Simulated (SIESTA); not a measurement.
Runs of SIESTA 5.4.2 on P2Ru. It takes space group Pnnm (No. 58, orthorhombic). Conventional cell: a = 5.117 Å, b = 5.891 Å, c = 2.871 Å, α = 90.00°, β = 90.00°, γ = 90.00°. Ru (site symmetry 2/m) has 6 P at 2.35 to 2.37 Å as nearest neighbours. P (site symmetry m) has 1 P at 2.23 Å and 3 Ru at 2.35 to 2.37 Å as nearest neighbours. 

| level | potentials or basis | gap on the mesh (eV) | pressure (GPa) | largest force (eV/Å) |
| --- | --- | --- | --- | --- |
| LDA | PseudoDojo 0.4 standard (LDA files), DZP (energy shift 0.003 Ry; two zetas on semicore shells) | 0.64 | (b) | 0.16 |
| BLYP | PseudoDojo 0.4 standard (PBE files), DZP (energy shift 0.003 Ry; two zetas on semicore shells) | 0.68 | 17.8 | (c) |
| vdW-DF-cx | PseudoDojo 0.4 standard (PBE files), DZP (energy shift 0.003 Ry; two zetas on semicore shells) | 0.65 | 4.3 | 0.19 |
| AM05 | PseudoDojo 0.4 standard (PBEsol files), DZP (energy shift 0.003 Ry; two zetas on semicore shells) | 0.64 | -0.3 | 0.18 |
| PBEsol | PseudoDojo 0.4 standard (PBEsol files), DZP (energy shift 0.003 Ry; two zetas on semicore shells) | 0.64 | (a) | (d) |

Alike in all rows: task band structure; no spin polarisation; cell as given; k mesh 5 × 5 × 9; smearing fermi-dirac 0.05 eV; grid cutoff 800 Ry; energy shift 0.003 Ry.

Q: Estimate the missing entries.

A: (a) 1.1; (b) -2.1; (c) 0.21; (d) 0.17.

Caveats: the mesh misses the band edges, which the band path finds closer together; the basis of atomic orbitals isn't converged, which shifts pressures, moduli and gaps; the potentials were made for another functional, which shifts forces and pressure (some runs).

A k mesh can miss the band edges, and the runs leave out spin-orbit coupling on Ru.

Wall-clock times with 6 atoms in the input: BLYP band structure, 7.2 min; AM05 band structure, 7.6 min; LDA band structure, 7.9 min; PBEsol band structure, 8 min; vdW-DF-cx band structure, 12 min. They ran on one thread of Intel Xeon at 2.5 GHz (Skylake/Cascade Lake). Launch command of the longest: `siesta P2Ru.fdf > P2Ru.out 2>&1`. This isn't a like-for-like benchmark. The hosts were shared with other jobs, which can slow a run.
